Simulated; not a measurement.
Independent-particle absorption of GaP (P6_3mc, a = 3.881 Å, b = 3.881 Å, c = 6.394 Å, α = 90.00°, β = 90.00°, γ = 120.00°), no local fields or excitons, 0.1 eV broadening. Level of theory: DFT PBE, scalar-relativistic, plane waves, PAW.

Plane waves to 420 eV, a k mesh through Γ of 9×9×4 on the computed 4-atom cell and Gaussian smearing (0.02 eV); no spin polarisation. The spectrum is summed on a 14×14×6 mesh.

```yaml
crystal:
  lattice:
    - [3.88111, 0.00000, 0.00000]
    - [-1.94056, 3.36114, 0.00000]
    - [0.00000, 0.00000, 6.39368]
  atoms:
    - { symbol: Ga, position: [0.66667, 0.33333, 0.49995] }
    - { symbol: Ga, position: [0.33333, 0.66667, 0.99995] }
    - { symbol: P, position: [0.66667, 0.33333, 0.87405] }
    - { symbol: P, position: [0.33333, 0.66667, 0.37405] }
```

(photon energy (eV), ε2,zz): (0.0, 0.00), (0.4, 0.00), (0.8, 0.00), (1.0, 0.00), (1.4, 0.00), (1.8, 0.38), (2.2, 1.44), (2.4, 1.88), (2.8, 4.28), (3.2, 16.61), (3.6, 21.85), (3.8, 26.55), (4.2, 22.41), (4.6, 11.76), (5.0, 19.85), (5.4, 14.54), (5.6, 11.97), (6.0, 9.12), (6.4, 5.61), (6.8, 4.39), (7.0, 3.83), (7.4, 3.07), (7.8, 3.41), (8.2, 2.98), (8.6, 2.47), (8.8, 2.41), (9.2, 1.88), (9.6, 1.41), (10.0, 1.11), (10.2, 1.07), (10.6, 0.88), (11.0, 0.76), (11.4, 0.68), (11.6, 0.67), (12.0, 0.59), (12.4, 0.55)

The strongest peak lies near 4.0 eV. ε∞ (xx, yy, zz) = 10.7, 10.7, 11.1.

This wurtzite form isn't the usual stable structure of the compound.

Cost: 1 run of about 3.2 core-minutes, on Arm Neoverse V2 (shared hosts).